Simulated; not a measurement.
**ZrHg: a sweep of one setting**

```yaml
crystal:
  lattice:
    - [3.14700, 0.00000, 0.00000]
    - [0.00000, 3.14700, 0.00000]
    - [0.00000, 0.00000, 4.17000]
  atoms:
    - { symbol: Zr, position: [0.50000, 0.50000, 0.50000] }
    - { symbol: Hg, position: [0.00000, 0.00000, 0.00000] }
```

Atom numbers follow the list: Zr1, Hg2.

The cell is COD entry 1522699, as deposited and not checked against the literature; nothing was relaxed.

No spin–orbit coupling, which matters for the heavy atoms here.

Computed with DFT, PBE, all-electron LAPW, scalar-relativistic.

The runs use a Γ-centred 13×13×10 k mesh, Fermi–Dirac smearing of 0.03 eV, basis error target 0.5 meV/atom, no spin polarisation. One setting is then changed at a time.

```json
{"filling": "Fermi–Dirac 0.03 eV (base)", "energy at zero smearing less the base's (meV/atom)": "0.0", "P (GPa)": "4.70", "cutoff chosen (eV)": "218"}
{"filling": "tetrahedron", "energy at zero smearing less the base's (meV/atom)": "?", "P (GPa)": "–", "cutoff chosen (eV)": "218"}
{"filling": "Fermi–Dirac 0.01 eV", "energy at zero smearing less the base's (meV/atom)": "0.2", "P (GPa)": "4.70", "cutoff chosen (eV)": "218"}
{"filling": "Fermi–Dirac 0.15 eV", "energy at zero smearing less the base's (meV/atom)": "-2.8", "P (GPa)": "?", "cutoff chosen (eV)": "218"}
{"filling": "Fermi–Dirac 0.28 eV", "energy at zero smearing less the base's (meV/atom)": "-10.6", "P (GPa)": "5.46", "cutoff chosen (eV)": "218"}
{"filling": "Methfessel–Paxton 0.2 eV", "energy at zero smearing less the base's (meV/atom)": "-0.2", "P (GPa)": "4.67", "cutoff chosen (eV)": "218"}
```

(1) What belongs in the row "tetrahedron", column "energy at zero smearing less the base's (meV/atom)"?

(2) Give the missing entry: row "Fermi–Dirac 0.15 eV", column "P (GPa)".

## Answers

(1) -1.4.

(2) 4.92.

Cost: 6 timed runs behind this (inputs of 2 atoms) took 58 to 98 s of wall time each (median 87 s), on one thread of AMD EPYC 7R43 (Zen 3) or Arm Neoverse V2. Launch command: `dft run input.yaml --threads 1 --pin off --max-ram 2048MiB --backend cpu --events-out ev --progress --plain --runs-dir out`. The hosts were shared, so the times are rough. The program was a development build.
